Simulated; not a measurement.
**Fermi surface of TiGa (P4/mmm)**

```
Ti Ga
1.0
     2.77852    0.00000    0.00000
     0.00000    2.77852    0.00000
     0.00000    0.00000    3.91390
Ti Ga
1 1
Direct
  0.50000 0.50000 0.50000
  0.00000 0.00000 0.00000
```

The conventional cell has a = 2.779 Å, b = 2.779 Å, c = 3.914 Å, α = 90.00°, β = 90.00°, γ = 90.00°. Around Ti (atom 1) lie 8 Ga at 2.77 Å and 4 Ti at 2.78 Å. Around Ga (atom 2) lie 8 Ti at 2.77 Å and 4 Ga at 2.78 Å.

Level of theory, where no other is named: PBEsol, all-electron LAPW, with spin-orbit coupling. k mesh 12×12×8, fine mesh 16×16×10, Fermi-Dirac smearing of 0.080 eV, basis error target 1 meV/atom. The cell was relaxed by PAW under this functional. The structure is one entry of a database and needn't be the stable phase.

Levels and slopes are solved on a 16×16×10 mesh, and each state is taken as quadratic over its cell.

Problem. What is the density of states at the Fermi level, and which bare Sommerfeld coefficient follows?

Solution. N(E_F) = 0.67 states/eV/atom (both spins), so γ = (π²/3) k_B² N(E_F) = 1.58 mJ/(mol-atom K²) without electron-phonon or spin-fluctuation enhancement.

Problem. What Drude plasma energy and σ/τ do the band velocities give?

Solution. (ħω_p,α)² = (e²/ε₀VN_k) Σ_nkσ (∂E/∂k_α)² δ(E − E_F) gives ħω_p = (5.36, 5.36, 4.25) eV along x, y, z, and σ/τ = ε₀ω_p² = 5.87×10²⁰ Ω⁻¹m⁻¹s⁻¹ along x. Weighted by the density of states, the mean Fermi speed is 0.448×10⁶ m/s; the surface has an area of 16.2 Å⁻² for each spin direction.

Problem. Which bands cross the Fermi level, and what do they carry?

Solution. 

```json
{"band": "1", "filled part": "1.00", "N (states/eV/cell)": "0.00955", "speed (10⁶ m/s)": "0.58", "5th to 95th percentile": "0.33 to 0.77", "area (Å⁻²)": "0.299", "filling": "nearly full"}
{"band": "2", "filled part": "1.00", "N (states/eV/cell)": "0.00955", "speed (10⁶ m/s)": "0.58", "5th to 95th percentile": "0.33 to 0.77", "area (Å⁻²)": "0.299", "filling": "nearly full"}
{"band": "3", "filled part": "0.50", "N (states/eV/cell)": "0.66", "speed (10⁶ m/s)": "0.446", "5th to 95th percentile": "0.28 to 0.69", "area (Å⁻²)": "15.9", "filling": "partly filled"}
{"band": "4", "filled part": "0.50", "N (states/eV/cell)": "0.66", "speed (10⁶ m/s)": "0.446", "5th to 95th percentile": "0.28 to 0.69", "area (Å⁻²)": "15.9", "filling": "partly filled"}
```

Problem. Map the plane k₃ = 1/2 of the mesh: how many bands lie under the Fermi level at each point, counted from the least on the plane?

Solution. k₁ runs to the right and k₂ upwards, each from −½ to ½ with 0 in the middle (the axes needn't be at right angles):
```
2222224444422222
2222224444422222
2222222444222222
2222224444422222
2222202222202222
4442422222224244
4444422222224444
4444422222224444
4444422222224444
4442422222224244
2222202222202222
2222224444422222
2222222444222222
2222224444422222
2222224444422222
4222224444422222
```

Problem. What does PAW give for the same cell?

Solution. N(E_F) = 0.67 states/eV/atom and ħω_p,x = 5.36 eV.

Problem. And without spin-orbit coupling?

Solution. N(E_F) = 0.671 states/eV/atom and ħω_p,x = 5.31 eV, on a 20×20×16 mesh.

Known limits: filled d bands lie too high at this level, so their transitions start too early; these sums move with the mesh, by several per cent and more for small sheets; the frozen-core PAW files of the compared runs were fitted under PBE, their cores solved anew for this functional.

Wall-clock times with 2 atoms in the input: PBEsol band structure, 5.8 min; PBEsol band structure with spin-orbit coupling (2 runs), 65 s to 19 min each. They ran on one thread of Arm Neoverse V2. Launch command: `dft run input.yaml --threads 1 --pin off --max-ram 3072MiB --backend cpu --events-out ev --progress --plain --runs-dir out`. This isn't a like-for-like benchmark. The hosts were shared, so the times are rough. The program was a development build.
